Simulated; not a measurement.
# Bands of BeNi

```
CELL_PARAMETERS angstrom
2.58700 0.00000 0.00000
0.00000 2.58700 0.00000
0.00000 0.00000 2.58700
ATOMIC_POSITIONS crystal
Be 0.00000 0.00000 0.00000
Ni 0.50000 0.50000 0.50000
```

Atom numbers follow the list: Be1, Ni2.

Structure from Materials Project entry mp-1033 (possibly hypothetical), not relaxed further.

Spin polarisation is left out, and whether a magnetic state lies lower isn't shown here.

Level of theory: DFT, PBEsol, all-electron LAPW, scalar-relativistic.

The runs use a Γ-centred 14×14×14 k mesh, Fermi–Dirac smearing of 0.03 eV, basis error target 0.5 meV/atom, no spin polarisation.

Points in fractions of the reciprocal vectors of this cell: Γ (0, 0, 0), X (0, 0.5, 0), M (0.5, 0.5, 0), R (0.5, 0.5, 0.5). The path joins them by straight lines in the order Γ–X–M–Γ–R–X–R–M; legs that retrace an earlier one aren't tabulated. Energies are in eV from the Fermi level.

Problem. Metal or insulator at this level of theory?

Solution. No gap opens: metallic or semimetallic.

Problem. Tabulate bands 8 to 13, counted from the lowest band of the run, along the path.

Solution. 
```csv
k (1/Å),point,band 8,band 9,band 10,band 11,band 12,band 13
0.00,Γ,-3.67,-1.32,-1.32,-1.32,6.96,6.96
0.17,,-3.65,-1.38,-1.38,-1.31,6.32,7.12
0.35,,-3.59,-1.55,-1.55,-1.30,4.90,7.60
0.52,,-3.51,-1.78,-1.78,-1.29,3.33,8.34
0.69,,-3.41,-2.01,-2.01,-1.27,1.91,9.27
0.87,,-3.32,-2.20,-2.20,-1.25,0.83,10.31
1.04,,-3.26,-2.33,-2.33,-1.24,0.21,11.27
1.21,X,-3.24,-2.37,-2.37,-1.23,0.01,11.73
1.39,,-3.20,-2.36,-2.36,-1.27,0.01,10.93
1.56,,-3.09,-2.31,-2.30,-1.38,-0.01,9.58
1.73,,-2.93,-2.26,-2.22,-1.54,-0.05,8.34
1.91,,-2.74,-2.21,-2.14,-1.70,-0.13,7.33
2.08,,-2.54,-2.19,-2.05,-1.85,-0.29,6.51
2.26,,-2.32,-2.18,-2.00,-1.94,-0.55,5.36
2.43,M,-2.17,-2.17,-1.98,-1.98,-0.73,4.94
2.67,,-2.41,-2.25,-1.98,-1.94,-0.33,5.45
2.92,,-2.80,-2.39,-1.97,-1.85,0.56,5.63
3.16,,-3.14,-2.47,-1.92,-1.72,1.74,5.71
3.41,,-3.39,-2.25,-1.79,-1.58,3.15,5.91
3.66,,-3.55,-1.80,-1.59,-1.44,4.72,6.29
3.90,,-3.64,-1.45,-1.40,-1.35,6.22,6.74
4.15,Γ,-3.67,-1.32,-1.32,-1.32,6.96,6.96
4.45,,-3.62,-1.48,-1.42,-1.42,6.38,6.38
4.75,,-3.47,-1.84,-1.72,-1.72,5.31,5.31
5.05,,-3.30,-2.10,-2.10,-2.08,4.47,4.47
5.35,,-3.54,-2.04,-2.04,-1.82,4.07,4.07
5.65,,-4.10,-1.50,-1.50,-0.31,4.12,4.12
5.95,,-4.55,-0.93,-0.93,2.53,4.67,4.67
6.25,R,-4.71,-0.69,-0.69,5.65,5.65,5.65
6.49,,-4.60,-0.93,-0.79,3.55,3.76,6.12
6.74,,-4.29,-1.46,-1.15,1.59,1.94,6.51
6.99,,-3.83,-2.05,-1.74,0.44,0.54,7.01
7.23,,-3.30,-2.56,-1.85,-0.76,0.16,7.82
7.48,,-2.93,-2.82,-1.63,-1.56,0.03,9.01
7.72,,-3.16,-2.49,-2.18,-1.31,0.01,10.56
7.97,X,-3.24,-2.37,-2.37,-1.23,0.01,11.73
9.68,R,-4.71,-0.69,-0.69,5.65,5.65,5.65
9.86,,-4.66,-0.85,-0.69,4.36,4.36,5.58
10.03,,-4.49,-1.29,-0.70,2.98,2.98,5.42
10.20,,-4.22,-1.87,-0.71,1.73,1.73,5.25
10.38,,-3.83,-2.45,-0.72,0.61,0.61,5.12
10.55,,-3.35,-2.93,-0.73,-0.39,-0.39,5.02
10.73,,-2.77,-2.77,-1.28,-1.28,-0.73,4.96
10.90,M,-2.17,-2.17,-1.98,-1.98,-0.73,4.94
```

Cost: the run behind this (2 atoms in its input) took 16 s on one thread of Arm Neoverse V2. The command was `dft run input.yaml --threads 1 --pin off --max-ram 2048MiB --backend cpu --events-out ev --progress --plain --runs-dir out`. The host was shared with other jobs. The program was a development build.
